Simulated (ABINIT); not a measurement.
A calculation with ABINIT 10.8.3 (patched build) of NbTe2 (ASE script, structure typed inline):

The input run.py:

```python
import json, os
import numpy as np
from ase.units import GPa
from ase.calculators.abinit import Abinit, AbinitProfile
from ase import Atoms

atoms = Atoms(['Te', 'Te', 'Nb'],
              cell=[[3.7204640793, 0.0, 0.0], [-1.8602320396, 3.2220164065, 0.0], [0.0, 0.0, 7.1482664684]],
              scaled_positions=[[0.3333333333, 0.6666666667, 0.25436777], [0.6666666667, 0.3333333333, 0.74563223], [0.0, 0.0, 0.0]],
              pbc=True)

profile = AbinitProfile(command='abinit', pp_paths=[os.path.abspath('pseudos')])
params = dict(
    pps='pawxml', xc='PBE',
    ecut=435.3822,
    pawecutdg=870.7644,
    kptopt=1,
    ngkpt=[8, 8, 4],
    nshiftk=1,
    shiftk=[0.0, 0.0, 0.0],
    ixc=11,
    nband=17,
    occopt=3,
    tsmear=0.05,
    nstep=100,
    tolvrs=1e-09,
    prtwf=0,
    prtden=0,
)

atoms.calc = Abinit(profile=profile, directory='run', **params)
energy = atoms.get_potential_energy()
forces = atoms.get_forces()
stress = atoms.get_stress()
print(f'energy {energy:.6f} eV')
print('forces (eV/A)')
print(np.round(forces, 5))
print('stress (GPa, Voigt, tension positive)', np.round(stress / GPa, 4))
json.dump(dict(energy=energy, forces=forces.tolist(), stress=stress.tolist(), cell=atoms.cell.tolist(), frac=atoms.get_scaled_positions(wrap=False).tolist()), open('results.json', 'w'))
```

Potentials or basis: JTH PAW PBE v2.0.

Launch:

```sh
$ python run.py
```

Measurements of this composition are mostly on another form, of space group No. 12.

Problem. Write the same calculation in another form: native input, structure typed inline.

Solution. As run:

File run.abi:

```
pp_dirpath "./"
pseudos "Te.GGA_PBE-JTH.xml, Nb.GGA_PBE-JTH.xml"

acell 7.0306581664 7.0306581663 13.5082658911
rprim
     1.0000000000     0.0000000000     0.0000000000
    -0.5000000000     0.8660254038     0.0000000000
     0.0000000000     0.0000000000     1.0000000000
ntypat 2
znucl 52 41
natom 3
typat 1 1 2
xcart
    -0.0000000003     4.0591523851     3.4360674713
     3.5153290836     2.0295761922    10.0721984198
     0.0000000000     0.0000000000     0.0000000000

ecut 435.382180 eV
pawecutdg 32.0

kptopt 1
ngkpt 8 8 4
nshiftk 1
shiftk 0.0 0.0 0.0

ixc 11

nband 17
occopt 3
tsmear 0.00183747

nstep 100
tolvrs 1.0e-9

iomode 3
prtwf 0
prtden 0
prteig 0
prtebands 0
enunit 1
```

Potentials or basis: JTH PAW PBE v2.0.

Run with:

```bash
$ abinit run.abi > log 2>&1
```

Both were run:

|  | ASE script, structure typed inline | native input, structure typed inline |
| --- | --- | --- |
| Pressure | -0.2 GPa | -0.2 GPa |
| Largest force | 0.127 eV/Å | 0.127 eV/Å |
| Band gap on the k mesh | none (metal or under the smearing width) | none (metal or under the smearing width) |
| Valence electrons inside the program's atomic spheres | Te 3.16; Nb 10.07 | Te 3.16; Nb 10.07 |

Keys that steer only the numerical path or the files written may differ.

Caveat: this functional lacks dispersion, which binds the layers, so the pressure and a relaxed spacing across them are unreliable.

Of two timed runs behind this (PBE single point; inputs of 3 atoms), the shorter took 35 s of wall time and the longer 36 s, on one thread of Arm Neoverse V2. The hosts were shared with other jobs, which can slow a run.
